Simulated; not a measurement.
A 3-atom cell of Rb₂O (R-3m) from a materials database, relaxed with r2SCAN in a plane-wave code. The symmetry is R-3m (No. 166, trigonal); conventional cell a = 4.766 Å, c = 11.715 Å, 25.61 Å³ an atom. Rb is surrounded by 4 O at 2.92–2.93 Å; O is surrounded by 8 Rb at 2.92–2.93 Å.

The axes x, y and z are those of this cell:
```xyz
3
Lattice="2.3830 1.3758 3.9051 -2.3830 1.3758 3.9051 0.0000 -2.7517 3.9051" Properties=species:S:1:pos:R:3 pbc="T T T"
Rb    0.0000    0.0000    2.9284
Rb    0.0000    0.0000    8.7870
O     0.0000    0.0000    0.0000
```

Unstrained: The PBE gap is indirect, 1.488 eV (F to Γ), below the direct gap of 2.148 eV at Γ. The r2SCAN gap is indirect, 1.823 eV (F to Γ), below the direct gap of 2.476 eV at Γ. With HSE06 the valence top lies at F and the conduction bottom at Γ, 2.683 eV higher; the smallest vertical gap, at Γ, is 3.357 eV. Meshes: PBE 6×6×6, r2SCAN 6×6×6, HSE06 4×4×4. Strains are changes of length per length, and xy shears are angles. After each strain the atoms were relaxed again with r2SCAN within the symmetry that the strain leaves, so tilts or polar shifts that break it weren't tested; points keep the names that they have in the unstrained zone. Calculated for a static, non-magnetic cell.

Q: Estimate what xy shear, engineering strain (angle) -2.26 % does to the gap.

A: PBE: the gap goes from 1.488 to 1.480 eV (-0.008 eV). r2SCAN: the gap goes from 1.823 to 1.815 eV (-0.008 eV). HSE06: the gap goes from 2.683 to 2.674 eV (-0.009 eV). The r2SCAN energy rises by 0.5 meV an atom.

Q: Estimate what isotropic +5.93 % on every length does to the gap.

A: PBE: the gap goes from 1.488 to 0.992 eV (-0.496 eV). r2SCAN: the gap goes from 1.823 to 1.320 eV (-0.503 eV). HSE06: the gap goes from 2.683 to 2.091 eV (-0.592 eV). The r2SCAN energy rises by 57.2 meV an atom.

Q: Estimate what epitaxial +1.84 % in the xy plane, free normal strain -2.60 % does to the gap.

A: PBE: the gap goes from 1.488 to 1.455 eV (-0.033 eV). r2SCAN: the gap goes from 1.823 to 1.790 eV (-0.033 eV). HSE06: the gap goes from 2.683 to 2.639 eV (-0.044 eV). The r2SCAN energy rises by 1.1 meV an atom.

Q: Estimate what uniaxial +3.95 % along z, other directions held does to the gap.

A: PBE: the gap goes from 1.488 to 1.362 eV (-0.126 eV). r2SCAN: the gap goes from 1.823 to 1.696 eV (-0.127 eV). HSE06: the gap goes from 2.683 to 2.531 eV (-0.152 eV). The r2SCAN energy rises by 3.9 meV an atom.

The meshes of the hybrids are coarse, so their gaps aren't converged to the digits shown.

Wall times with 3 atoms in the input: PBE single point (5 runs), 2.4 to 4.3 s each; r2SCAN single point (5 runs), 4.6 to 8.8 s each; HSE06 single point (5 runs), 54 to 87 s each. They ran on 4 threads of AMD EPYC (Zen 3). Launch command: `dft run input.yaml --threads 4 --pin off --max-ram 4608MiB --backend cpu --events-out ev --progress --plain --runs-dir out`. This isn't a like-for-like benchmark. The hosts were shared, so the times are rough. The program was a development build.
